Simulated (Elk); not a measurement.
**Bands of Rb**

```xyz
1
Lattice="0.0000 3.6399 3.6399 3.6399 0.0000 3.6399 3.6399 3.6399 0.0000" Properties=species:S:1:pos:R:3 pbc="T T T"
Rb    0.0000    0.0000    0.0000
```

Structure from Materials Project entry mp-12628 (possibly hypothetical), not relaxed further.

These are results of DFT, PBE, all-electron APW+lo, Dirac cores, scalar-relativistic bands (Elk 11.2.3 with local patches), not measurements.

Numerical set-up: a Γ-centred 7×7×7 k mesh, Fermi–Dirac smearing of 0.0544 eV, R·Kmax = 8 on the mean sphere radius, lmax = 10, no spin polarisation; local orbitals for empty d or f shells were added to the species files; no run of a second program bears this one out, and levels, gaps and moments can depend on Elk's basis and start.

Points in fractions of the reciprocal vectors of this cell: Γ (0, 0, 0), X (0.5, 0, 0.5), U (0.625, 0.25, 0.625), K (0.375, 0.375, 0.75), L (0.5, 0.5, 0.5), W (0.5, 0.25, 0.75). The path joins them by straight lines in the order Γ–X–U–K–Γ–L–W–X; legs that retrace an earlier one aren't tabulated. Energies are in eV from the Fermi level.

Problem. Metal or insulator at this level of theory?

Solution. No gap opens: metallic or semimetallic.

Problem. Tabulate bands 1 to 8, counted from the lowest band of the run, along the path.

Solution. 
```
k (1/Å)  point  band 1  band 2  band 3  band 4  band 5  band 6  band 7  band 8
   0.00      Γ  -28.99  -13.04  -13.04  -13.04   -1.95    3.48    3.48    3.48
   0.08         -28.99  -13.04  -13.04  -13.04   -1.92    3.40    3.49    3.49
   0.16         -28.99  -13.04  -13.04  -13.04   -1.82    3.19    3.50    3.50
   0.25         -28.99  -13.05  -13.04  -13.04   -1.67    2.94    3.54    3.54
   0.33         -28.99  -13.06  -13.05  -13.05   -1.45    2.68    3.52    3.59
   0.41         -28.99  -13.07  -13.05  -13.05   -1.18    2.44    3.09    3.67
   0.49         -28.99  -13.08  -13.06  -13.06   -0.87    2.23    2.68    3.77
   0.58         -28.99  -13.09  -13.06  -13.06   -0.51    2.05    2.30    3.89
   0.66         -28.99  -13.10  -13.06  -13.06   -0.14    1.92    1.94    4.03
   0.74         -28.99  -13.11  -13.07  -13.07    0.24    1.61    1.83    4.15
   0.82         -28.99  -13.11  -13.07  -13.07    0.54    1.33    1.79    4.23
   0.86      X  -28.99  -13.11  -13.07  -13.07    0.60    1.28    1.78    4.24
   0.90         -28.99  -13.11  -13.07  -13.07    0.60    1.28    1.78    4.13
   0.98         -28.99  -13.11  -13.07  -13.07    0.66    1.29    1.73    3.77
   1.05         -28.99  -13.11  -13.07  -13.06    0.76    1.31    1.61    3.53
   1.13         -28.99  -13.10  -13.08  -13.06    0.90    1.35    1.39    3.47
   1.17      U  -28.99  -13.10  -13.08  -13.06    0.96    1.26    1.38    3.51
   1.21         -28.99  -13.10  -13.08  -13.06    0.96    1.22    1.41    3.43
   1.29         -28.99  -13.10  -13.08  -13.06    0.95    1.13    1.57    3.10
   1.37         -28.99  -13.09  -13.08  -13.06    0.93    1.07    1.72    2.85
   1.45         -28.99  -13.09  -13.08  -13.06    0.93    1.06    1.77    2.78
   1.53         -28.99  -13.09  -13.08  -13.06    0.94    1.09    1.65    2.96
   1.62         -28.99  -13.10  -13.08  -13.06    0.96    1.17    1.48    3.27
   1.70      K  -28.99  -13.10  -13.08  -13.06    0.96    1.26    1.38    3.51
   1.78         -28.99  -13.09  -13.09  -13.06    0.76    1.30    1.45    3.72
   1.86         -28.99  -13.09  -13.08  -13.05    0.35    1.54    1.57    3.66
   1.95         -28.99  -13.09  -13.08  -13.05   -0.07    1.67    1.88    3.64
   2.03         -28.99  -13.09  -13.07  -13.05   -0.47    1.84    2.22    3.67
   2.11         -28.99  -13.09  -13.06  -13.05   -0.84    2.04    2.57    3.76
   2.20         -28.99  -13.08  -13.05  -13.04   -1.16    2.28    2.92    3.89
   2.28         -28.99  -13.07  -13.05  -13.04   -1.44    2.56    3.21    3.80
   2.36         -28.99  -13.06  -13.04  -13.04   -1.66    2.85    3.40    3.66
   2.45         -28.99  -13.05  -13.04  -13.04   -1.82    3.14    3.48    3.56
   2.53         -28.99  -13.04  -13.04  -13.04   -1.92    3.38    3.48    3.50
   2.61      Γ  -28.99  -13.04  -13.04  -13.04   -1.95    3.48    3.48    3.48
   2.69         -28.99  -13.04  -13.04  -13.04   -1.92    3.39    3.49    3.49
   2.77         -28.99  -13.05  -13.04  -13.04   -1.84    3.15    3.53    3.53
   2.85         -28.99  -13.06  -13.04  -13.04   -1.69    2.84    3.56    3.56
   2.93         -28.99  -13.07  -13.04  -13.04   -1.49    2.49    3.57    3.57
   3.01         -28.99  -13.08  -13.04  -13.04   -1.25    2.12    3.52    3.52
   3.08         -28.99  -13.09  -13.05  -13.05   -0.96    1.74    3.45    3.45
   3.16         -28.99  -13.10  -13.05  -13.05   -0.64    1.35    3.37    3.37
   3.24         -28.99  -13.11  -13.05  -13.05   -0.30    0.97    3.31    3.31
   3.32         -28.99  -13.11  -13.05  -13.05    0.02    0.64    3.28    3.28
   3.36      L  -28.99  -13.11  -13.05  -13.05    0.08    0.57    3.28    3.28
   3.40         -28.99  -13.11  -13.05  -13.05    0.09    0.57    3.25    3.28
   3.48         -28.99  -13.11  -13.05  -13.05    0.16    0.59    3.04    3.32
   3.56         -28.99  -13.11  -13.06  -13.05    0.30    0.64    2.74    3.37
   3.64         -28.99  -13.11  -13.07  -13.05    0.49    0.71    2.41    3.36
   3.73         -28.99  -13.10  -13.07  -13.06    0.74    0.80    2.09    3.16
   3.81         -28.99  -13.09  -13.08  -13.06    0.91    1.02    1.81    2.82
   3.89         -28.99  -13.09  -13.09  -13.07    1.04    1.31    1.57    2.48
   3.97      W  -28.99  -13.09  -13.09  -13.07    1.12    1.46    1.46    2.31
   4.05         -28.99  -13.09  -13.08  -13.07    1.05    1.40    1.53    2.43
   4.13         -28.99  -13.10  -13.08  -13.07    0.91    1.35    1.60    2.74
   4.21         -28.99  -13.10  -13.07  -13.07    0.76    1.31    1.68    3.16
   4.28         -28.99  -13.11  -13.07  -13.07    0.66    1.29    1.74    3.63
   4.36         -28.99  -13.11  -13.07  -13.07    0.60    1.28    1.78    4.10
   4.40      X  -28.99  -13.11  -13.07  -13.07    0.60    1.28    1.78    4.24
```

The Elk run behind this took 2.6 min of wall time on one thread of Arm Neoverse N1. Command: `OMP_NUM_THREADS=1 elk`. The host was shared, so the time is rough.
